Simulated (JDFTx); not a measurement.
MnBr2:

```
Br Mn
1.0
     3.82000    0.00000    0.00000
    -1.91000    3.30822    0.00000
     0.00000    0.00000    6.19000
Br Mn
2 1
Cartesian
  1.9100 1.1027 4.6425
  0.0000 2.2055 1.5475
  0.0000 0.0000 0.0000
```

* Program: JDFTx 1.7.0 (patched build)
* Task: relaxation of cell and atoms
* Functional: PBEsol
* Potentials or basis: PseudoDojo-SR-PBEsol-0.4.1-standard with smoothed tails
* Cutoff: 1306 eV
* Density cutoff: 10449 eV
* k mesh: 4 × 4 × 2
* Occupations: fermi-dirac, width 0.05 eV
* Spin: collinear spin, ferromagnetic start
* Starting moments: [0.0, 0.0, 4.0] μB

At the start: pressure -1.3 GPa; volume 26.08 Å³/atom.

**Question.** Where does the relaxation end?

**Answer.** Over 19 steps the energy falls by 10.1 meV/atom and the volume is 27.08 Å³/atom (+3.8 %); space group P-3m1 (No. 164, to 0.05 Å); moment 5.00 μB per cell.

Step by step:
| step | energy change (eV) | largest force (eV/Å) | pressure (GPa) | volume (Å³) |
| --- | --- | --- | --- | --- |
| 1 | 0.0000 | 0.3925 | -1.26 | 78.23 |
| 2 | -0.0101 | 0.3011 | -0.86 | 77.98 |
| 3 | -0.0231 | 0.0676 | 0.13 | 77.62 |
| 4 | -0.0243 | 0.0307 | 0.23 | 77.83 |
| 5 | -0.0258 | 0.0167 | 0.16 | 78.38 |
| 6 | -0.0276 | 0.0614 | -0.14 | 79.34 |
| 7 | -0.0289 | 0.0617 | -0.45 | 82.60 |
| 8 | -0.0299 | 0.0073 | -0.01 | 82.12 |
| 9 | -0.0299 | 0.0170 | 0.06 | 81.93 |
| 10 | -0.0299 | 0.0244 | 0.10 | 81.88 |
| 11 | -0.0299 | 0.0216 | 0.08 | 81.89 |
| 12 | -0.0300 | 0.0103 | 0.03 | 81.92 |
| 13 | -0.0300 | 0.0046 | -0.01 | 81.93 |
| 14 | -0.0300 | 0.0030 | -0.02 | 81.90 |
| 15 | -0.0301 | 0.0071 | 0.00 | 81.79 |
| 16 | -0.0302 | 0.0153 | 0.05 | 81.22 |
| 17 | -0.0302 | 0.0152 | 0.05 | 81.22 |
| 18 | -0.0302 | 0.0133 | 0.04 | 81.22 |
| 19 | -0.0302 | 0.0071 | 0.02 | 81.23 |

Final structure:
```xyz
3
Lattice="3.8128 0.0000 0.0000 -1.9064 3.3020 0.0000 0.0000 0.0000 6.4520" Properties=species:S:1:pos:R:3 pbc="T T T"
Br    1.9064    1.1007    4.9595
Br    0.0000    2.2013    1.4925
Mn    0.0000    0.0000    0.0000
```

Caveat: the k mesh is coarse (spacing up to 0.51 Å⁻¹), so the values aren't converged; this functional lacks dispersion, which binds the layers, so the pressure and a relaxed spacing across them are unreliable.

The PBEsol cell relaxation behind this (3 atoms in its input) took 24 min of wall time on 2 threads of Arm Neoverse V1. The command was `jdftx -c 2 -i MnBr2.in -o MnBr2.out`. The host was shared with other jobs.
